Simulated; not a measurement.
# LiAl$_{3}$: Seebeck coefficient and carrier response

The calculation used an electronic-structure code, DFT PBEsol, scalar-relativistic, plane waves, PAW. Plane waves to 420 eV; Γ-centred k mesh 14×14×14; Fermi-Dirac smearing of 0.15 eV. No spin polarisation.

Relaxed structure:
```
CELL_PARAMETERS angstrom
-2.00266 2.00266 4.01206
2.00266 -2.00266 4.01206
2.00266 2.00266 -4.01206
ATOMIC_POSITIONS crystal
Li 0.00000 0.00000 0.00000
Al 0.75000 0.25000 0.50000
Al 0.25000 0.75000 0.50000
Al 0.50000 0.50000 0.00000
```

In a metal these results depend on the k mesh and the smearing.

Constant relaxation time and rigid bands. The levels are interpolated over the whole zone and filled by a Fermi function at the stated temperature, with the chemical potential set by the electron count. Seebeck coefficients of a few μV/K are small differences and uncertain even in sign.

Q: Give the Drude plasma energies, the density of states at the chemical potential and σ/τ at 300 K.

A:
- Plasma energy xx, yy, zz: 8.57, 8.57, 8.27 eV
- Density of states (thermally broadened): 1.34 states/eV/cell
- Conductivity over τ, xx, yy, zz: 15.0, 15.0, 14.0 ×10²⁰ (Ω·m·s)⁻¹

Q: And the Seebeck coefficient (μV/K)?

A:
```tsv
T (K)	Sxx	Syy	Szz
300	-0.4	-0.4	-2.0
600	-1.0	-1.0	-4.0
900	-1.6	-1.6	-5.8
```

Whether LiAl3 exists in this form wasn't checked.

Cost: 1 run of about 14 core-minutes, on Arm Neoverse N1 (shared hosts).